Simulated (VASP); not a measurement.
Crystal: TaCo3.

```
Ta Co
1.0
     3.67000    0.00000    0.00000
     0.00000    3.67000    0.00000
     0.00000    0.00000    3.67000
Ta Co
1 3
Direct
  0.00000 0.00000 0.00000
  0.50000 0.50000 0.00000
  0.50000 0.00000 0.50000
  0.00000 0.50000 0.50000
```

| Quantity | Value |
| --- | --- |
| Program | VASP 6.6.1 |
| Task | relaxation of cell and atoms |
| Functional | r2SCAN |
| Dispersion | D3(BJ) |
| Potentials or basis | VASP PAW PBE potentials, release 64 (Ta_pv, Co) |
| Cutoff | 600 eV |
| k mesh | 7 × 7 × 7 |
| Occupations | methfessel-paxton, width 0.1 eV |
| Spin | collinear spin, ferromagnetic start |
| Starting moments | [0.0, 2.0, 2.0, 2.0] μB |

At the start: pressure -12.3 GPa; volume 12.36 Å³/atom.

Task: Where does the relaxation end?

Result: Over 4 steps the energy falls by 26.2 meV/atom and the volume is 11.71 Å³/atom (-5.2 %); space group Pm-3m (No. 221, to 0.05 Å); moment 1.80 μB per cell.

The path:
```
step  energy change (eV)  largest force (eV/Å)  pressure (GPa)  volume (Å³)
   1              0.0000                0.0000          -12.33        49.43
   2              0.2019                0.0000           27.05        42.93
   3             -0.1046                0.0000           -0.41        46.91
   4             -0.1047                0.0000           -0.05        46.84
```

Final structure:
```yaml
crystal:
  lattice:
    - [3.60481, 0.00000, 0.00000]
    - [0.00000, 3.60481, 0.00000]
    - [0.00000, 0.00000, 3.60481]
  atoms:
    - { symbol: Ta, position: [0.00000, 0.00000, 0.00000] }
    - { symbol: Co, position: [0.50000, 0.50000, 0.00000] }
    - { symbol: Co, position: [0.50000, 0.00000, 0.50000] }
    - { symbol: Co, position: [0.00000, 0.50000, 0.50000] }
```

Caveat: the PAW data sets were made with another functional, which shifts forces and pressure a little; pairwise dispersion overbinds metals, which lowers pressure and volume.

Time and hardware: the r2SCAN+D3(BJ) cell relaxation behind this (4 atoms in its input) took 14 min of wall time on one MPI rank of Intel Xeon Platinum 8259CL (Skylake/Cascade Lake). The command was `mpirun -np 1 vasp_std > vasp.out`. The host was shared with other jobs.
